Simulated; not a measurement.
**How much do the gradients of YPO4 depend on the method?**

Cell: a COD entry, ions relaxed with PBE at fixed cell.

```
Y P O
1.0
    -3.44085    3.44085    3.00885
     3.44085   -3.44085    3.00885
     3.44085    3.44085   -3.00885
Y P O
2 2 8
Direct
  0.75000 0.25000 0.50000
  0.00000 0.00000 0.00000
  0.50000 0.50000 0.00000
  0.25000 0.75000 0.50000
  0.51535 0.33938 0.17597
  0.08938 0.41341 0.32403
  0.16341 0.33938 0.82403
  0.08938 0.76535 0.67597
  0.23465 0.91062 0.32403
  0.66062 0.48465 0.82403
  0.58659 0.91062 0.67597
  0.66062 0.83659 0.17597
```

Atom numbers follow the list; atoms alike are taken as one site, whose name carries the number of the first.

First run. Method: Kohn–Sham DFT, PBE, plane waves and PAW, scalar-relativistic, 420 eV cutoff, Γ-centred 5×5×5 k-points, Fermi–Dirac smearing 0.02 eV.

| site | atom | V_zz (10²¹ V/m²) | η |
| --- | --- | --- | --- |
| Y | 1 | -2.36 | 0.00 |
| P | 3 | -0.69 | 0.00 |
| O | 5 | 9.07 | 0.17 |

Second run. The same atoms and settings, except that the functional is r2SCAN and the cutoff is 500 eV.

(1) What does the second run give?

## Answers

(1) 

| site | atom | V_zz | η | change of V_zz |
| --- | --- | --- | --- | --- |
| Y | 1 | -2.19 | 0.00 | +0.17 |
| P | 3 | -0.88 | 0.00 | -0.19 |
| O | 5 | 9.24 | 0.14 | +0.17 |

The largest change of V_zz is on P, from -0.69 to -0.88. In per cent, |V_zz| changes by -7 on Y, +27 on P, +2 on O (all sites that start above 0.5).

Without spin–orbit coupling (the program notes it for Y) the gradients can shift by some per cent, and by up to a factor of two, as the program warns.
For the first run: At this cell the principal stresses reach 5 GPa in size with PBE, which can matter for small gradients.
For the second run: The largest force is 0.6 eV/Å, so the atoms aren't at the calculated equilibrium and relaxing them would move these values.

Cost: of two timed runs behind this (inputs of 12 atoms), the shorter needed 26 s of wall time and the longer 27 s, on one thread of Arm Neoverse V2. Launch command: `dft run input.yaml --threads 1 --pin off --max-ram 2560MiB --backend cpu --events-out ev --progress --plain --runs-dir out`. The hosts were shared with other jobs. The program was a development build.
